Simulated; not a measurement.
Crystal: CuO.

```
CELL_PARAMETERS angstrom
-2.34185 1.71130 0.00000
0.85003 0.00000 -5.05787
-2.34185 -5.13390 0.00000
ATOMIC_POSITIONS crystal
Cu 0.24800 0.00060 0.24330
Cu 0.74800 0.00060 0.74330
Cu 0.99800 0.50060 0.49330
Cu 0.49800 0.50060 0.99330
O 0.70720 0.75060 0.28410
O 0.20720 0.75060 0.78410
O 0.78880 0.25060 0.20250
O 0.30482 0.24579 0.75612
```

Base run:

```yaml
Program: an electronic-structure code
Functional: PBEsol
Potentials_or_basis: built-in PAW
Cutoff: "420 eV (not typed: the program's choice for these potentials)"
k_mesh: 9 × 5 × 5
Occupations: fermi-dirac, width 0.05 eV
Spin: no spin polarisation
```

Its results: band gap on the k mesh none (metal or under the smearing width); pressure 0.4 GPa; largest force 2.469 eV/Å.

Question: The run is repeated on the same cell with these changes: functional from PBEsol to PBE; k mesh from 9 × 5 × 5 to 3 × 2 × 2. What comes out?

Answer: Band gap on the k mesh none (metal or under the smearing width); pressure 8.8 GPa; largest force 2.619 eV/Å.

Several settings changed at once, so the effect can't be laid on one alone.

Caveats: some runs use coarse meshes; the run has no spin polarisation; semilocal functionals often make such compounds metallic where correlation or magnetic order opens a gap, which also shifts bond lengths; forces of over 1 eV/Å show positions far from the minimum, so gaps and moduli don't describe the material at rest; the PAW data sets come from PBE, with cores solved anew for the run's functional, which leaves a small shift of forces and pressure (some runs).

Wall time of the runs with 8 atoms in the input: PBE single point, 1.2 s; PBEsol band structure, 34 s. They ran on 4 threads of Arm Neoverse V1. Launch command: `dft run input.yaml --threads 4 --pin off --max-ram 11264MiB --backend cpu --events-out ev --progress --plain --runs-dir out`. This isn't a like-for-like benchmark. The hosts were shared with other jobs. The program was a development build.
